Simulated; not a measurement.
# YSi2Ru2 (I4/mmm): reference runs

Reference runs on YSi2Ru2: the cell as given and a disturbed copy.

Program: an electronic-structure code. These are calculated values, not measurements. Logs are shortened: lines on timing, memory, paths and dates and some standing lists are left out, and cuts for length are marked.

## (1) The crystal as given

It takes space group I4/mmm (No. 139, tetragonal). Conventional cell: a = 4.156 Å, b = 4.156 Å, c = 9.537 Å, α = 90.00°, β = 90.00°, γ = 90.00°. Ru (site symmetry -4m2) has 4 Si at 2.40 Å as nearest neighbours. Y (site symmetry 4/mmm) has 8 Ru at 3.16 Å and 10 Si at 3.17 to 3.58 Å as nearest neighbours. Si (site symmetry 4mm) has 1 Si at 2.38 Å and 4 Ru at 2.40 Å as nearest neighbours.

## (2) Single point, PBEsol

input.yaml

```yaml
crystal:
  lattice:
    - [-2.07785, 2.07785, 4.76855]
    - [2.07785, -2.07785, 4.76855]
    - [2.07785, 2.07785, -4.76855]
  atoms:
    - { symbol: Ru, position: [0.25, 0.75, 0.5] }
    - { symbol: Ru, position: [0.75, 0.25, 0.5] }
    - { symbol: "Y", position: [0.0, 0.0, 0.0] }
    - { symbol: Si, position: [0.625, 0.625, 0.0] }
    - { symbol: Si, position: [0.375, 0.375, 0.0] }
hamiltonian:
  xc: pbesol
  pseudopotentials: { kind: paw }
kpoints:
  mp_grid: { grid: [9, 9, 9] }
scf:
  occupations: { method: fermi_dirac, width: 0.05 }
output:
  forces: true
  stress: true
  eigenvalues: true
```

Potentials or basis: built-in PAW.

Command:

```bash
> dft run input.yaml --threads 2 --pin off --max-ram 5632MiB --backend cpu --events-out ev --progress --plain --runs-dir out
```

Output:

```text
Warning: RAYON_NUM_THREADS=2 ignored (pool sized by the plan → 2); use --threads N
Engine: dft, aarch64-unknown-linux-gnu
Pseudopotentials: kind: paw
Pseudopotential: Ru, paw, valence charge 16, recommended cutoff 420 eV (normal), Ru.paw
Pseudopotential: Y, paw, valence charge 11, recommended cutoff 420 eV (normal), Y.paw
Pseudopotential: Si, paw, valence charge 4, recommended cutoff 420 eV (normal), Si.paw
Functional definition: PBEsol
  exchange = pbesol_x
  correlation = pbesol_c
Crystal: 5 atoms, lattice volume = 82.352 Å³
Basis set: ecut = 420 eV, 1635 PW (Γ), exchange–correlation on 80×80×80 points (8 copies of the dense FFT grid, shifted against one another)
Bands: 31, of which v1, the nominal top of the filled ones, is band 26 counted from 1 (25 counted from 0)
Symmetry: 16 space group operations
Space group: I4/mmm (ITA 139), of the structure as read, at distance tolerance 4.4e-5 Å
k-points: 75 of 729
Non-local potential: Ru, projectors of the file, l = 0: 3, l = 1: 2, l = 2: 2, l = 3: 1
Non-local potential: Y, projectors of the file, l = 0: 3, l = 1: 2, l = 2: 2, l = 3: 1
Non-local potential: Si, projectors of the file, l = 0: 2, l = 1: 2, l = 2: 2
PAW form: soft (Blöchl's): semilocal exchange-correlation on the pseudo side does not see the compensation charge
PAW frozen core: Ru, regenerated for the run's functional, and the local potential with it (the file was generated under x = pbe(κ = 0.804, μ = 0.2195149727645171), c = pbe(β = 0.06672455060314922))
PAW frozen core: Y, regenerated for the run's functional, and the local potential with it (the file was generated under x = pbe(κ = 0.804, μ = 0.2195149727645171), c = pbe(β = 0.06672455060314922))
PAW frozen core: Si, regenerated for the run's functional, and the local potential with it (the file was generated under x = pbe(κ = 0.804, μ = 0.2195149727645171), c = pbe(β = 0.06672455060314922))
PAW one-centre angular grid: Ru, 590 points (default); XC on 64 Gauss nodes
PAW one-centre angular grid: Y, 590 points (default); XC on 64 Gauss nodes
PAW one-centre angular grid: Si, 110 points (default); XC on 64 Gauss nodes
Initial density: superposition of atomic densities (neutral atoms: chi_scale 0, normalization atom), corrected by the library's trained network
Initial wavefunctions: pseudopotential atomic-orbital guess
Functional: x = pbesol(κ = 0.804, μ = 0.12345679012345678), c = pbesol(β = 0.046)
SCF iter   1: F=—  HF=-16675.664089 eV  |F-HF|=—  |Δ(HF+E_count)|=         —  Δρ=6.63e-3  dr2=3.97e-2  ethr=1.77e-3  ⟨swp⟩=5.9  Hψ=9381  notcnv=0
preconditioner: auto → Kerker (q_TF=auto, 2.519 Å⁻¹)  [metal: Δε(μ)=0.016 eV  Ē_g=9.120 eV  σ=0.050 eV  W_gap=0.08  n_scr=30 (ndim 8)  ℏωp=23.5 eV  f_vac=0.000  D(μ)=2.67/eV (n_scr^D=14)]
SCF iter   2: F=—  HF=-16675.658313 eV  |F-HF|=—  |Δ(HF+E_count)|=   5.78e-3  Δρ=2.79e-3  dr2=7.32e-3  ethr=7.79e-5  ⟨swp⟩=1.7  Hψ=3044  notcnv=0  defer=1
SCF iter   3: F=—  HF=-16675.656801 eV  |F-HF|=—  |Δ(HF+E_count)|=   1.51e-3  Δρ=5.56e-4  dr2=3.55e-4  ethr=1.43e-5  ⟨swp⟩=2.0  Hψ=3102  notcnv=0  defer=1
SCF iter   4: F=—  HF=-16675.656722 eV  |F-HF|=—  |Δ(HF+E_count)|=   7.93e-5  Δρ=1.40e-4  dr2=1.64e-5  ethr=6.97e-7  ⟨swp⟩=2.0  Hψ=3329  notcnv=0  defer=1
SCF iter   5: F=—  HF=-16675.656720 eV  |F-HF|=—  |Δ(HF+E_count)|=   1.78e-6  Δρ=3.53e-5  dr2=1.16e-6  ethr=3.21e-8  ⟨swp⟩=2.2  Hψ=4136  notcnv=0  defer=1
SCF iter   6: F=-16675.656720 eV  HF=-16675.656720 eV  |F-HF|=4.65e-8  |Δ(HF+E_count)|=   1.99e-7  Δρ=8.70e-6  dr2=8.00e-8  ethr=1.96e-10  ⟨swp⟩=5.9  Hψ=9608  notcnv=0
SCF 1 converged in 6 iterations: F = -16675.656720 eV  dr2 = 8.00e-8
SCF converged after 6 iterations
Free energy (F): -16675.656720 eV
Harris-Foulkes:  -16675.656720 eV  (|F-HF|=4.65e-8)
Internal energy: -16675.634332 eV  (E = F + TS)
E sigma→0 (E₀):  -16675.645526 eV
Entropy (-TS):   -0.022387 eV (-4.477 meV/atom)
Fermi energy:    14.594496 eV
--- Per-component energies (eV) ---
  E_band       = -353.417948
  E_kinetic    = 1424.453723
  E_local      = -4556.366290  (includes V_loc(G=0)·N_el)
  E_nonlocal   = 793.825717
  E_hartree    = 1633.183598
  E_xc         = -664.825200
  E_vxc        = -775.480038  (∫ρ·V_xc dr)
  E_paw        = -10571.416349  (= ΣΔE_a)
  E_vpaw       = -506.199282  (= ΣTr[D̂ρ^β])
  E_aug_tail   = -0.000354  (compensation charges beyond the density's cutoff)
  E_ewald      = -4735.207664
  E_core_change = 0.718486  (= ΣΔE_core)
  E_smearing   = -0.022387  (= −TS)
  E_closure    = -0.000000  (closes the sum)
  Σ components = -16675.656720   (vs F -16675.656720, Δ=0.00e0)
--- Forces (eV/Å), atoms counted from 1 ---
  atom   1  Ru    -0.00000000     0.00000000     0.00000000
  atom   2  Ru     0.00000000     0.00000000     0.00000000
  atom   3  Y      0.00000000     0.00000000    -0.00000000
  atom   4  Si    -0.00000000    -0.00000000     1.18590510
  atom   5  Si     0.00000000     0.00000000    -1.18590510
  max |Σ_I F_I| component: 2.22e-16 eV/Å
--- Stress (GPa, compression-positive) ---
       -5.012843       0.000000       0.000000
        0.000000      -5.012843       0.000000
        0.000000       0.000000      -1.873118
  P = ⅓ Tr σ = -3.9663 GPa (-39.663 kbar)
--- Band table (eV; the first three rows and the last of 75) ---
  k-point 0: bands = ["-57.3401", "-57.3006", "-27.5394", "-27.5394", "-27.5077", "-27.3477", "-27.3203", "-27.3203", "-27.2947", "-7.5726", "-7.5726", "-7.4844", "4.2282", "7.5113", "8.9928", "10.7142", "10.7142", "10.9404", "12.7585", "13.1005", "13.1005", "13.8326", "13.9466", "14.3182", "14.3182", "14.3963", "14.7574", "16.1432", "17.5682", "17.5682", "17.5959"]
  k-point 1: bands = ["-57.3378", "-57.3029", "-27.5432", "-27.5115", "-27.5100", "-27.3468", "-27.3444", "-27.3177", "-27.2977", "-7.5841", "-7.5806", "-7.4833", "4.4299", "7.5959", "9.1922", "10.3525", "10.8408", "11.1795", "12.2259", "12.6405", "13.6344", "13.6830", "13.9124", "14.1633", "14.2366", "14.2653", "14.6091", "16.3109", "16.3259", "17.9842", "18.1431"]
  k-point 2: bands = ["-57.3319", "-57.3087", "-27.5527", "-27.5229", "-27.4405", "-27.4066", "-27.3361", "-27.3112", "-27.3051", "-7.6103", "-7.6007", "-7.4806", "4.9301", "7.8012", "9.3747", "10.2056", "11.1697", "11.4773", "11.5697", "11.8286", "13.4256", "13.5535", "13.8187", "13.9093", "13.9247", "14.2858", "14.4534", "15.8958", "16.5734", "18.2906", "18.8289"]
  k-point 74: bands = ["-57.3389", "-57.3018", "-27.5638", "-27.5330", "-27.5277", "-27.3276", "-27.3269", "-27.2957", "-27.2940", "-7.5804", "-7.5682", "-7.5044", "5.3021", "6.1196", "9.3719", "10.7724", "10.7983", "11.1105", "11.7654", "12.1110", "12.2493", "12.7269", "14.4205", "14.5345", "14.8289", "16.1392", "16.2262", "17.2392", "17.2439", "17.9544", "18.4940"]
```

Wall time 5.4 s (2 threads of Arm Neoverse V2, shared host); peak memory 0.47 GiB.

Results:

```
Free energy            : -16675.6567 eV
Pressure               : -4.0 GPa
Largest force          : 1.186 eV/Å
Band gap on the k mesh : none (metal or under the smearing width)
```

Forces on the atoms (eV/Å):
```
Ru   0.000  0.000  0.000
Ru   0.000  0.000  0.000
Y    0.000  0.000  0.000
Si   0.000  0.000  1.186
Si   0.000  0.000 -1.186
```

Levels at points of the mesh, in eV from the Fermi level:
| k point | band 21 | band 22 | band 23 | band 24 | band 25 | band 26 | band 27 | band 28 | band 29 | band 30 |
| --- | --- | --- | --- | --- | --- | --- | --- | --- | --- | --- |
| (0.00, 0.00, 0.00) | -1.49 | -0.76 | -0.65 | -0.28 | -0.28 | -0.20 | 0.16 | 1.55 | 2.97 | 2.97 |

Caveat: the cell's inner coordinates are idealised or old, which leaves forces on the atoms; the PAW data sets come from PBE, with cores solved anew for the run's functional, which leaves a small shift of forces and pressure.

## (3) Single point, PBEsol (atoms moved at random, drawn with an rms of 0.05 Å)

input.yaml

```yaml
crystal:
  lattice:
    - [-2.07785, 2.07785, 4.76855]
    - [2.07785, -2.07785, 4.76855]
    - [2.07785, 2.07785, -4.76855]
  atoms:
    - { symbol: Ru, position: [0.250166, 0.75593, 0.502503] }
    - { symbol: Ru, position: [0.753095, 0.251005, 0.497414] }
    - { symbol: "Y", position: [0.006637, -0.011426, -0.002247] }
    - { symbol: Si, position: [0.626225, 0.629972, 0.004958] }
    - { symbol: Si, position: [0.375672, 0.365605, -0.006247] }
hamiltonian:
  xc: pbesol
  pseudopotentials: { kind: paw }
kpoints:
  mp_grid: { grid: [9, 9, 9] }
scf:
  occupations: { method: fermi_dirac, width: 0.05 }
output:
  forces: true
  stress: true
  eigenvalues: true
```

Potentials or basis: built-in PAW.

Command:

```bash
> dft run input.yaml --threads 2 --pin off --max-ram 5632MiB --backend cpu --events-out ev --progress --plain --runs-dir out
```

Output:

```text
Warning: RAYON_NUM_THREADS=2 ignored (pool sized by the plan → 2); use --threads N
Engine: dft, aarch64-unknown-linux-gnu
Pseudopotentials: kind: paw
Pseudopotential: Ru, paw, valence charge 16, recommended cutoff 420 eV (normal), Ru.paw
Pseudopotential: Y, paw, valence charge 11, recommended cutoff 420 eV (normal), Y.paw
Pseudopotential: Si, paw, valence charge 4, recommended cutoff 420 eV (normal), Si.paw
Functional definition: PBEsol
  exchange = pbesol_x
  correlation = pbesol_c
Crystal: 5 atoms, lattice volume = 82.352 Å³
Basis set: ecut = 420 eV, 1635 PW (Γ), exchange–correlation on 80×80×80 points (8 copies of the dense FFT grid, shifted against one another)
Bands: 31, of which v1, the nominal top of the filled ones, is band 26 counted from 1 (25 counted from 0)
Symmetry: 1 space group operations
Space group: P1 (ITA 1), of the structure as read, at distance tolerance 4.4e-5 Å
k-points: 365 of 729 (time reversal used)
Non-local potential: Ru, projectors of the file, l = 0: 3, l = 1: 2, l = 2: 2, l = 3: 1
Non-local potential: Y, projectors of the file, l = 0: 3, l = 1: 2, l = 2: 2, l = 3: 1
Non-local potential: Si, projectors of the file, l = 0: 2, l = 1: 2, l = 2: 2
PAW form: soft (Blöchl's): semilocal exchange-correlation on the pseudo side does not see the compensation charge
PAW frozen core: Ru, regenerated for the run's functional, and the local potential with it (the file was generated under x = pbe(κ = 0.804, μ = 0.2195149727645171), c = pbe(β = 0.06672455060314922))
PAW frozen core: Y, regenerated for the run's functional, and the local potential with it (the file was generated under x = pbe(κ = 0.804, μ = 0.2195149727645171), c = pbe(β = 0.06672455060314922))
PAW frozen core: Si, regenerated for the run's functional, and the local potential with it (the file was generated under x = pbe(κ = 0.804, μ = 0.2195149727645171), c = pbe(β = 0.06672455060314922))
PAW one-centre angular grid: Ru, 590 points (default); XC on 64 Gauss nodes
PAW one-centre angular grid: Y, 590 points (default); XC on 64 Gauss nodes
PAW one-centre angular grid: Si, 110 points (default); XC on 64 Gauss nodes
Initial density: superposition of atomic densities (neutral atoms: chi_scale 0, normalization atom), corrected by the library's trained network
Initial wavefunctions: pseudopotential atomic-orbital guess
Functional: x = pbesol(κ = 0.804, μ = 0.12345679012345678), c = pbesol(β = 0.046)
SCF iter   1: F=—  HF=-16675.648280 eV  |F-HF|=—  |Δ(HF+E_count)|=         —  Δρ=6.57e-3  dr2=3.82e-2  ethr=1.77e-3  ⟨swp⟩=5.9  Hψ=45714  notcnv=0
preconditioner: auto → Kerker (q_TF=auto, 2.519 Å⁻¹)  [metal: Δε(μ)=0.013 eV  Ē_g=9.131 eV  σ=0.050 eV  W_gap=0.06  n_scr=30 (ndim 8)  ℏωp=23.5 eV  f_vac=0.000  D(μ)=2.60/eV (n_scr^D=14)]
SCF iter   2: F=—  HF=-16675.642667 eV  |F-HF|=—  |Δ(HF+E_count)|=   5.61e-3  Δρ=2.75e-3  dr2=6.98e-3  ethr=7.48e-5  ⟨swp⟩=1.7  Hψ=15250  notcnv=0  defer=2
SCF iter   3: F=—  HF=-16675.641200 eV  |F-HF|=—  |Δ(HF+E_count)|=   1.47e-3  Δρ=5.56e-4  dr2=3.59e-4  ethr=1.37e-5  ⟨swp⟩=2.0  Hψ=15198  notcnv=0  defer=2
SCF iter   4: F=—  HF=-16675.641120 eV  |F-HF|=—  |Δ(HF+E_count)|=   7.96e-5  Δρ=1.33e-4  dr2=1.50e-5  ethr=7.03e-7  ⟨swp⟩=2.0  Hψ=16184  notcnv=0  defer=2
SCF iter   5: F=—  HF=-16675.641120 eV  |F-HF|=—  |Δ(HF+E_count)|=   3.99e-7  Δρ=3.51e-5  dr2=1.16e-6  ethr=2.94e-8  ⟨swp⟩=2.2  Hψ=19973  notcnv=0  defer=2
SCF iter   6: F=-16675.641120 eV  HF=-16675.641120 eV  |F-HF|=4.63e-8  |Δ(HF+E_count)|=   2.05e-7  Δρ=8.71e-6  dr2=8.01e-8  ethr=1.96e-10  ⟨swp⟩=5.9  Hψ=46805  notcnv=0
SCF 1 converged in 6 iterations: F = -16675.641120 eV  dr2 = 8.01e-8
SCF converged after 6 iterations
Free energy (F): -16675.641120 eV
Harris-Foulkes:  -16675.641120 eV  (|F-HF|=4.63e-8)
Internal energy: -16675.619320 eV  (E = F + TS)
E sigma→0 (E₀):  -16675.630220 eV
Entropy (-TS):   -0.021799 eV (-4.360 meV/atom)
Fermi energy:    14.599132 eV
--- Per-component energies (eV) ---
  E_band       = -353.559768
  E_kinetic    = 1424.838498
  E_local      = -4564.276335  (includes V_loc(G=0)·N_el)
  E_nonlocal   = 793.901605
  E_hartree    = 1636.944443
  E_xc         = -664.946796
  E_vxc        = -775.638361  (∫ρ·V_xc dr)
  E_paw        = -10571.454223  (= ΣΔE_a)
  E_vpaw       = -506.255244  (= ΣTr[D̂ρ^β])
  E_aug_tail   = -0.000359  (compensation charges beyond the density's cutoff)
  E_ewald      = -4731.344640
  E_core_change = 0.718486  (= ΣΔE_core)
  E_smearing   = -0.021799  (= −TS)
  E_closure    = 0.000000  (closes the sum)
  Σ components = -16675.641120   (vs F -16675.641120, Δ=0.00e0)
--- Forces (eV/Å), atoms counted from 1 ---
  atom   1  Ru    -0.64368916     0.14660182    -0.23641227
  atom   2  Ru     0.30846765     0.08475741    -0.36984996
  atom   3  Y      0.19367496    -0.15729651     0.12349667
  atom   4  Si    -0.34646837    -0.02189118     1.22885673
  atom   5  Si     0.48802425    -0.05217825    -0.74608784
  max |Σ_I F_I| component: 9.32e-6 eV/Å
--- Stress (GPa, compression-positive) ---
       -4.587711      -0.027231       1.358281
       -0.027231      -4.260177      -0.022373
        1.358282      -0.022373      -1.788010
  P = ⅓ Tr σ = -3.5453 GPa (-35.453 kbar)
--- Band table (eV; the first three rows and the last of 365) ---
  k-point 0: bands = ["-57.3383", "-57.2986", "-27.5433", "-27.5403", "-27.5098", "-27.3482", "-27.3230", "-27.3169", "-27.2914", "-7.5752", "-7.5721", "-7.4874", "4.2426", "7.4823", "8.9988", "10.7033", "10.7159", "10.9214", "12.7487", "13.0842", "13.0870", "13.8152", "13.9748", "14.3137", "14.3269", "14.4099", "14.7534", "16.1350", "17.4720", "17.6167", "17.7587"]
  k-point 1: bands = ["-57.3360", "-57.3009", "-27.5457", "-27.5145", "-27.5117", "-27.3519", "-27.3408", "-27.3157", "-27.2947", "-7.5855", "-7.5812", "-7.4863", "4.4455", "7.5682", "9.1976", "10.3491", "10.8371", "11.1616", "12.2123", "12.6277", "13.6273", "13.6686", "13.9398", "14.1276", "14.2405", "14.2878", "14.6179", "16.3082", "16.3556", "17.9320", "18.2548"]
  k-point 2: bands = ["-57.3300", "-57.3067", "-27.5554", "-27.5253", "-27.4440", "-27.4074", "-27.3354", "-27.3091", "-27.3021", "-7.6112", "-7.6016", "-7.4836", "4.9503", "7.7767", "9.3756", "10.2095", "11.1621", "11.4471", "11.5718", "11.8131", "13.4150", "13.5795", "13.7879", "13.8842", "13.9560", "14.2728", "14.4700", "15.9222", "16.5707", "18.2841", "18.8731"]
  k-point 364: bands = ["-57.3259", "-57.3107", "-27.5685", "-27.5254", "-27.4451", "-27.3999", "-27.3237", "-27.3139", "-27.3039", "-7.6378", "-7.5991", "-7.4843", "5.3415", "7.6185", "9.5578", "10.5307", "10.8193", "11.4661", "11.5834", "11.8236", "12.8489", "13.1221", "13.3669", "13.5356", "14.0101", "14.3579", "15.0841", "16.3216", "16.8161", "18.2260", "18.7633"]
```

Run time: 42 s. Hardware: 2 threads of Arm Neoverse V2, shared host; peak memory 0.89 GiB.

What came out:

```
Free energy            : -16675.6411 eV
Pressure               : -3.5 GPa
Largest force          : 1.277 eV/Å
Band gap on the k mesh : none (metal or under the smearing width)
```

Forces on the atoms (eV/Å):
```
Ru  -0.644  0.147 -0.236
Ru   0.308  0.085 -0.370
Y    0.194 -0.157  0.123
Si  -0.346 -0.022  1.229
Si   0.488 -0.052 -0.746
```

Levels at points of the mesh, in eV from the Fermi level:
```
           k point  band 23  band 24  band 25  band 26  band 27  band 28
(0.00, 0.00, 0.00)    -0.62    -0.29    -0.27    -0.19     0.15     1.54
```

Caveat: the cell's inner coordinates are idealised or old, which leaves forces on the atoms; the PAW data sets come from PBE, with cores solved anew for the run's functional, which leaves a small shift of forces and pressure.
